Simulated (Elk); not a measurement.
# Core levels of BaHg

```
Ba Hg
1.0
     4.17876    0.00000    0.00000
     0.00000    4.17876    0.00000
     0.00000    0.00000    4.17876
Ba Hg
1 1
Direct
  0.00000 0.00000 0.00000
  0.50000 0.50000 0.50000
```

Atom numbers follow the list: Ba1, Hg2.

Conventional cell: a = 4.179 Å, b = 4.179 Å, c = 4.179 Å, α = 90.00°, β = 90.00°, γ = 90.00°. Ba (atom 1) is surrounded by 8 Hg at 3.62 Å. Hg (atom 2) is surrounded by 8 Ba at 3.62 Å.

The cell is the one relaxed in the Materials Project (mp-2197), not relaxed further here; entries there can be hypothetical.

All numbers below come from DFT, PBE, all-electron APW+lo, Dirac cores, scalar-relativistic bands in Elk 11.2.3 with local patches.

Numerical set-up: a Γ-centred 8×8×8 k mesh, Fermi–Dirac smearing of 0.0544 eV, R·Kmax = 8 on the mean sphere radius, lmax = 10, no spin polarisation; Elk's stock basis has no local orbital for empty d or f shells, so empty levels can lie too high; no run of a second program bears this one out, and levels, gaps and moments can depend on Elk's basis and start.

Levels are Kohn–Sham eigenvalues in eV below the Fermi level. Cores are solved by the Dirac equation on point nuclei, without Breit or QED terms; the bands are scalar-relativistic. These are initial-state values: measured binding energies are usually larger (except deep s levels of the heaviest atoms), while splittings and shifts carry over better.

Ba1 (sphere radius 2.80 bohr, 53.68 e inside): 1s 37225.2, 2s 5877.3, 2p1/2 5535.7, 2p3/2 5153.9, 3s 1236.50, 3p1/2 1093.20, 3p3/2 1019.40, 3d3/2 768.13, 3d5/2 752.40, 4s 238.32, 4p1/2 186.24, 4p3/2 170.85
Hg2 (sphere radius 2.80 bohr, 78.92 e inside): 1s 83047.1, 2s 14704.5, 2p1/2 14105.5, 2p3/2 12157.3, 3s 3487.3, 3p1/2 3218.1, 3p3/2 2786.5, 3d3/2 2342.0, 3d5/2 2249.6, 4s 764.92, 4p1/2 649.58, 4p3/2 545.37, 4d3/2 357.19, 4d5/2 337.76, 4f5/2 95.60, 4f7/2 91.41, 5s 115.27

Problem. What are the spin–orbit splittings of the core shells of Hg2?

Solution. 2p 1948.2 eV, 3p 431.6 eV, 3d 92.4 eV, 4p 104.2 eV, 4d 19.4 eV, 4f 4.2 eV.

Shifts from these values (positive: deeper below the Fermi level) under changes of the run:

| change | Ba1 1s (eV) | Ba1 4p3/2 (eV) | Hg2 1s (eV) | Hg2 5s (eV) |
| --- | --- | --- | --- | --- |
| volume scaled by 0.9405 | -0.14 | -0.14 | +0.08 | +0.09 |
| volume scaled by 1.03 | +0.07 | +0.07 | -0.04 | -0.04 |
| volume scaled by 1.06 | +0.14 | +0.14 | -0.07 | -0.08 |
| functional AM05 | -36.84 | -0.41 | -62.03 | +0.06 |

Run times: 5 timed runs behind this (inputs of 2 atoms) needed 34 s to 2.1 min of wall time each (median 66 s), on one thread of Arm Neoverse N1 (where recorded). Launch command of the longest: `OMP_NUM_THREADS=1 elk`. Some hosts were shared, so the times are rough.
